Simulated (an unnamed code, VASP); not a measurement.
# One calculation of MgF2, two programs

```
Mg F
1.0
     5.01234    0.00000    0.00000
     0.00000    5.01234    0.00000
     0.00000    0.00000    5.01234
Mg F
4 8
Direct
  0.00000 0.50000 0.50000
  0.50000 0.50000 0.00000
  0.50000 0.00000 0.50000
  0.00000 0.00000 0.00000
  0.33993 0.16007 0.83993
  0.16007 0.83993 0.33993
  0.83993 0.33993 0.16007
  0.66007 0.66007 0.66007
  0.33993 0.33993 0.33993
  0.16007 0.66007 0.83993
  0.83993 0.16007 0.66007
  0.66007 0.83993 0.16007
```

The cell comes from a database or a generator and needn't be the stable form of this composition.

Alike in both runs: task electric field gradients; functional PBE; k mesh 5 × 5 × 5; occupations fermi-dirac, width 0.02 eV; no spin polarisation.

|  | VASP | unnamed code |
| --- | --- | --- |
| version | VASP 6.6.1 | unnamed code |
| potentials or method | VASP PAW PBE potentials, release 64 (Mg, F) | plane-wave PAW, scalar-relativistic |
| plane-wave cutoff (eV) | 520 | 420 |
| valence electrons in the cell | 64 | 96 |

|  | VASP | unnamed code | unnamed code less VASP |
| --- | --- | --- | --- |
| gap on the k mesh at the Fermi level (eV) | 6.69 | 6.73 | +0.046 |
| pressure (GPa) | -0.7 | 0.2 | +0.90 |
| Vzz of the field gradient on the site that differs most (V/Å²) | 10.1 | 13.3 | +3.21 |

The functional is the same, so the differences come from potentials, cutoffs and numerics. The two sets of potentials don't hold the same shells in valence.

Caveats: an odd mesh through Γ misses points on the zone boundary, where band edges often lie. As with any semilocal functional, this PBE gap is likely too small.

Run times:

|  | VASP | unnamed code |
| --- | --- | --- |
| wall time | not given | 8.3 s |
| run on | 1 core | 1 thread |
| processor | Intel Xeon Platinum 8559C (Emerald Rapids) | Intel Xeon Platinum 8375C (Ice Lake) |
| launch command | `mpirun -np 1 vasp_std > vasp.out` | `dft run input.yaml --threads 1 --pin off --max-ram 2560MiB --backend cpu --events-out ev --progress --plain --runs-dir out` |

Each run was timed once on a host shared with other jobs, which can slow it. A time includes anything else that the run computed. The unnamed code was a development build. These times show the scale of the cost.
